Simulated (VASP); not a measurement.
Input of a VASP 6.6.1 run:

File INCAR:

```
ALGO = Fast
EDIFF = 1E-7
ENCUT = 520
GGA = PS
ISIF = 2
ISMEAR = 0
KPAR = 2
LASPH = True
LCHARG = False
LREAL = False
LWAVE = False
NELM = 100
PREC = Accurate
SIGMA = 0.02
```

The input KPOINTS:

```
k-points
0
Gamma
  8 8 4
```

POSCAR

```
SnS2
1.0
    3.6758468805      0.0000000000      0.0000000000
   -1.8379234402      3.1833767789      0.0000000000
    0.0000000000      0.0000000000     12.3389486200
Sn S
2 4
Direct
    0.6666666667      0.3333333333      0.1250100700
    0.3333333333      0.6666666667      0.6250100700
    0.0000000000      0.0000000000      0.5065878100
    0.0000000000      0.0000000000      0.0065878100
    0.3333333333      0.6666666667      0.2434041200
    0.6666666667      0.3333333333      0.7434041200
```

The input KPOINTS_OPT:

```
path GMKGALHA,LM,KH
10
line-mode
reciprocal
 0.0000000000  0.0000000000  0.0000000000  G
 0.5000000000  0.0000000000  0.0000000000  M

 0.5000000000  0.0000000000  0.0000000000  M
 0.3333333333  0.3333333333  0.0000000000  K

 0.3333333333  0.3333333333  0.0000000000  K
 0.0000000000  0.0000000000  0.0000000000  G

 0.0000000000  0.0000000000  0.0000000000  G
 0.0000000000  0.0000000000  0.5000000000  A

 0.0000000000  0.0000000000  0.5000000000  A
 0.5000000000  0.0000000000  0.5000000000  L

 0.5000000000  0.0000000000  0.5000000000  L
 0.3333333333  0.3333333333  0.5000000000  H

 0.3333333333  0.3333333333  0.5000000000  H
 0.0000000000  0.0000000000  0.5000000000  A

 0.5000000000  0.0000000000  0.5000000000  L
 0.5000000000  0.0000000000  0.0000000000  M

 0.3333333333  0.3333333333  0.0000000000  K
 0.3333333333  0.3333333333  0.5000000000  H
```

Potentials or basis: VASP PAW PBE potentials, release 64 (Sn_d, S).

Command:

```console
$ cat potpaw_PBE.64/Sn_d/POTCAR potpaw_PBE.64/S/POTCAR > POTCAR
$ mpirun -np 2 vasp_std > vasp.out
```

What does it give for the band gap along the path?

1.33 eV, indirect (least direct gap 1.55 eV).

What does it give for the largest force?

0.047 eV/Å.

Stress tensor (GPa, compression positive):
```
-0.98  0.00  0.00
 0.00 -0.98  0.00
 0.00  0.00  0.06
```

Caveat: the PAW data sets were made with another functional, which shifts forces and pressure a little; spin-orbit coupling is left out, which moves the levels of the heavy elements; this functional lacks dispersion, which binds the layers, so the pressure and a relaxed spacing across them are unreliable.

The PBEsol band structure behind this (6 atoms in its input) took 2.6 min (wall time) on 2 MPI ranks of Intel Xeon Platinum 8559C (Emerald Rapids). The host was shared with other jobs, which can slow a run.
